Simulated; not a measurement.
The cell is COD entry 1538844, as deposited and not checked against the literature; nothing was relaxed. The listed cell was then made from it by scaling, straining or moving an atom.

An input for LaP: DFT, PBE, PAW with the program's default frozen-core files, scalar-relativistic.

Command: `dft run input.yaml --threads 1 --pin off --max-ram 2048MiB --backend cpu --events-out ev --progress --plain --runs-dir out` The run took 4.1 s on 1 thread of Arm Neoverse V1 (shared host), peak memory 0.4 GiB.

```yaml
crystal:
  lattice:
    - [0.0, 2.99228127, 2.99228127]
    - [2.99228127, 0.0, 2.99228127]
    - [2.99228127, 2.99228127, 0.0]
  atoms:
    - { symbol: La, position: [0.0, 0.0, 0.0] }
    - { symbol: P, position: [0.5, 0.5, 0.5] }
kpoints:
  mp_grid: { grid: [10, 10, 10] }
scf:
  occupations: { method: fermi_dirac, width: 0.03 }
hamiltonian:
  xc: pbe
  pseudopotentials: { kind: paw }
output:
  forces: true
  stress: true
  eigenvalues: true
  efg: { contact_densities: true }
```

The results part of the log:

```
SCF 1 converged in 6 iterations: F = -7008.944407 eV  dr2 = 1.87e-9
  greatest PAW one-centre occupation: 0.972 electrons in one spin orbital (limit 2), on the La atom at site 0 (counted from 0), in its partial waves of l = 0
SCF converged after 6 iterations
Free energy (F): -7008.944407 eV
Harris-Foulkes:  -7008.944407 eV  (|F-HF|=2.38e-10)
Internal energy: -7008.943617 eV  (E = F + TS)
E sigma→0 (E₀):  -7008.944012 eV
Entropy (-TS):   -0.000790 eV (-0.395 meV/atom)
Fermi energy:    9.202022 eV
--- Per-component energies (eV) ---
  E_band       = -33.314524
  E_kinetic    = 262.451614
  E_local      = -383.356986  (includes V_loc(G=0)·N_el)
  E_nonlocal   = 129.880448
  E_hartree    = 119.191063
  E_xc         = -201.505005
  E_vxc        = -209.145462  (∫ρ·V_xc dr)
  E_paw        = -5986.072436  (= ΣΔE_a)
  E_vpaw       = -71.526899  (= ΣTr[D̂ρ^β])
  E_aug_tail   = 0.000003  (compensation charges beyond the density's cutoff)
  E_ewald      = -949.532320
  E_smearing   = -0.000790  (= −TS)
  E_closure    = 0.000000  (closes the sum)
  Σ components = -7008.944407   (vs F -7008.944407, Δ=0.00e0)
--- Forces (eV/Å), atoms counted from 1 ---
  atom   1  La    -0.00000000     0.00000000     0.00000000
  atom   2  P      0.00000000    -0.00000000    -0.00000000
  max |Σ_I F_I| component: 1.76e-30 eV/Å
--- Stress (GPa, compression-positive) ---
        2.630582       0.000000       0.000000
       -0.000000       2.630582      -0.000000
        0.000000      -0.000000       2.630582
  P = ⅓ Tr σ = 2.6306 GPa (26.306 kbar)
--- PAW observables at the nuclei: V_zz in 10²¹ V/m², potentials from the cell's mean, atoms counted from 1 ---
  atom   1  La V_zz =    +0.000000   η = 0.0000   by run symmetry: forbidden
            electrostatic potential = -9874.927905 V   contact ρ = 2247073.757515 e/Å³
  atom   2  P  V_zz =    -0.000000   η = 0.0000   by run symmetry: forbidden
            electrostatic potential = -1499.018719 V   contact ρ = 16020.593589 e/Å³
--- Band table (eV; the first three rows and the last of 47) ---
  k-point 0: bands = ["-22.4587", "-5.9781", "-5.9781", "-5.9781", "0.0047", "9.3039", "9.3039", "9.3039", "11.0076", "11.0076", "11.0076", "11.8780"]
  k-point 1: bands = ["-22.4536", "-6.0600", "-5.9834", "-5.9834", "0.1485", "8.8394", "9.0019", "9.0019", "11.0065", "11.1482", "11.1482", "12.0414"]
  k-point 2: bands = ["-22.4402", "-6.2617", "-5.9971", "-5.9971", "0.5237", "7.9207", "8.4373", "8.4373", "11.0616", "11.4800", "11.4800", "12.2286"]
  k-point 46: bands = ["-22.3881", "-6.4075", "-6.3069", "-6.2478", "0.7603", "7.6444", "8.2565", "8.2902", "10.9896", "11.8009", "12.2374", "12.2672"]
```
